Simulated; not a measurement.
Write the native input for the program that does the following.

```
Task                : single point
Functional          : PBE
Potentials or basis : all-electron LAPW, scalar-relativistic
Cutoff              : 447 eV (chosen from the basis error)
Basis error allowed : 0.001 eV/atom
k mesh              : 9 × 9 × 5
Occupations         : fermi-dirac, width 0.05 eV
Spin                : no spin polarisation
```

Crystal: CuO.

```xyz
4
Lattice="2.8795 0.0000 0.0000 0.0391 2.8793 0.0000 0.0175 0.0172 5.1763" Properties=species:S:1:pos:R:3 pbc="T T T"
Cu    0.0195    1.4396    0.0000
Cu    1.4485    0.0086    2.5882
O     2.8881    0.0177    3.8817
O     0.0479    2.8788    1.2947
```

The cell comes from a database or a generator and needn't be the stable form of this composition.

These files were run (other wordings do the same):

input.yaml

```yaml
crystal:
  lattice:
    - [2.8795009639, 0.0, 0.0]
    - [0.039072758, 2.8792794796, 0.0]
    - [0.0174953863, 0.0172449008, 5.1763391994]
  atoms:
    - { symbol: Cu, position: [0.0, 0.5, 0.0] }
    - { symbol: Cu, position: [0.5, 0.0, 0.5] }
    - { symbol: O, position: [0.99842397, 0.00167178, 0.7498871] }
    - { symbol: O, position: [0.00157603, 0.99832822, 0.2501129] }
kpoints:
  mp_grid: { grid: [9, 9, 5] }
scf:
  occupations: { method: fermi_dirac, width: 0.05 }
hamiltonian:
  xc: pbe
  pseudopotentials: { kind: all_electron, lapw: { basis_error: 0.001 } }
output:
  forces: true
  stress: true
  eigenvalues: true
  populations: true
```

Potentials or basis: all-electron LAPW, scalar-relativistic.

Command:

```bash
$ dft run input.yaml --threads 2 --pin off --max-ram 6144MiB --backend cpu --events-out ev --progress --plain --runs-dir out
```

Results of the run:

The pressure is 5.8 GPa and the largest force is 0.011 eV/Å. The band gap on the k mesh is none (metal or under the smearing width). The loewdin charges are Cu +1.01; O -0.90 e.

Caveat: the atomic charges don't sum to the cell's charge; the run has no spin polarisation; semilocal functionals often make such compounds metallic where correlation or magnetic order opens a gap, which also shifts bond lengths.

It took 79 s on 2 threads of Arm Neoverse V2, with other jobs on the host, peak memory 1.3 GiB.
